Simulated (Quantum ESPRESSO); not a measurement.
Crystal: InAgSe2.

```
In Ag Se
1.0
    -3.04500    3.04500    5.83500
     3.04500   -3.04500    5.83500
     3.04500    3.04500   -5.83500
In Ag Se
2 2 4
Direct
  0.25000 0.75000 0.50000
  0.50000 0.50000 0.00000
  0.75000 0.25000 0.50000
  0.00000 0.00000 0.00000
  0.12500 0.62500 0.00000
  0.87500 0.87500 0.50000
  0.62500 0.12500 0.00000
  0.37500 0.37500 0.50000
```

```yaml
Program: Quantum ESPRESSO 7.5
Task: single point
Functional: PBE
Potentials_or_basis: SSSP 1.3 efficiency PBE
Cutoff: 816 eV
Density_cutoff: 5987 eV
k_mesh: 6 × 6 × 6
Occupations: fermi-dirac, width 0.05 eV
Spin: no spin polarisation
```

On this cell: pressure 3.5 GPa; largest force 0.057 eV/Å; band gap on the k mesh none (metal or under the smearing width).

The same run follows on a disturbed copy (atoms moved at random, drawn with an rms of 0.05 Å):

```xyz
8
Lattice="-3.0450 3.0450 5.8350 3.0450 -3.0450 5.8350 3.0450 3.0450 -5.8350" Properties=species:S:1:pos:R:3 pbc="T T T"
In    3.0391   -0.0036    2.9087
In   -0.0288   -0.0146    5.8879
Ag   -0.0205    3.0485    2.9296
Ag   -0.0171    0.0230    0.0084
Se    1.4887   -1.4890    4.4231
Se    1.4911    1.5114    7.2448
Se   -1.5341    1.5157    4.3828
Se    1.5220    1.5399    1.4020
```

Task: What does the disturbed cell give?

Result: The energy (extrapolated to zero smearing) moves by +8.4 meV/atom; pressure 3.8 GPa; largest force 0.861 eV/Å; band gap on the k mesh none (metal or under the smearing width).

Forces in eV/Å, atoms in the order of the input:
```
In  -0.109  0.008  0.043
In   0.032  0.354 -0.567
Ag   0.069  0.041 -0.031
Ag  -0.007 -0.109 -0.120
Se   0.144 -0.071 -0.429
Se   0.184  0.229  0.401
Se  -0.016 -0.069 -0.009
Se  -0.298 -0.383  0.711
```

Stress tensor (GPa, compression positive):
```
 3.77  0.79 -0.25
 0.79  3.80  0.04
-0.25  0.04  3.76
```

Caveats: the cell's inner coordinates are idealised or old, which leaves forces on the atoms.

Of two timed runs behind this (PBE single point; inputs of 8 atoms), the shorter took 6.8 min of wall time and the longer 25 min, on 2 MPI ranks of Arm Neoverse V1. Launch command of the longer: `OMP_NUM_THREADS=1 mpirun -n 2 pw.x -nk 2 -in pw.in > pw.out`. The hosts were shared with other jobs, which can slow a run.
